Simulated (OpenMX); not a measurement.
Runs of OpenMX 3.8.5 on CdO. It takes space group P6_3mc (No. 186, hexagonal). Conventional cell: a = 3.644 Å, b = 3.644 Å, c = 5.728 Å, α = 90.00°, β = 90.00°, γ = 120.00°. Cd (site symmetry 3m) is surrounded by 4 O at 2.20 to 2.22 Å. O (site symmetry 3m) is surrounded by 4 Cd at 2.20 to 2.22 Å. Measurements of this composition are mostly on another form, of space group No. 225.

```tsv
task	level	potentials or basis	k mesh	gap on the mesh (eV)	pressure (GPa)	largest force (eV/Å)
single point	PBE+D3(BJ)	OpenMX 2013 PBE set, Cd7.0-s3p2d2, O6.0-s2p2d1, grid cutoff 500 Ry	7 × 7 × 5	none	1.1	0.06
band structure	LDA	OpenMX 2013 LDA set, Cd7.0-s3p2d2, O6.0-s2p2d1, grid cutoff 500 Ry	9 × 9 × 5	-	-5.4	0.06
single point	PBE+D4	OpenMX 2013 PBE set, Cd7.0-s3p2d2, O6.0-s2p2d1, grid cutoff 500 Ry	7 × 7 × 5	none	(a)	0.06
single point	PBE+D3	OpenMX 2013 PBE set, Cd7.0-s3p2d2, O6.0-s2p2d1, grid cutoff 500 Ry	7 × 7 × 5	none	2.4	0.06
single point	PBE	OpenMX 2013 PBE set, Cd7.0-s3p2d2, O6.0-s2p2d1, grid cutoff 500 Ry	7 × 7 × 5	none	(b)	0.06
```

Alike in all rows: no spin polarisation; cell as given; smearing fermi-dirac 0.05 eV.

Task: Estimate the missing entries.

Result: (a) 0.9; (b) 3.4.

Caveats: the basis of atomic orbitals isn't converged, which shifts pressures, moduli and gaps; pairwise dispersion overbinds metals, which lowers pressure and volume (some runs).

A k mesh can miss the band edges, and the runs leave out spin-orbit coupling on Cd.

A gap of «none» marks a metal or a gap under the smearing width.

Wall-clock times with 4 atoms in the input: PBE+D3(BJ) single point, 2 min; PBE single point, 2 min; PBE+D3 single point, 2 min; PBE+D4 single point, 2 min; LDA band structure, 5.1 min. They ran on one thread of Arm Neoverse V2 or Intel Xeon Platinum 8259CL (Skylake/Cascade Lake). Launch command of the longest: `openmx CdO.dat -nt 1 > CdO.std`. The times give a sense of scale, and aren't a controlled comparison. The hosts were shared with other jobs.
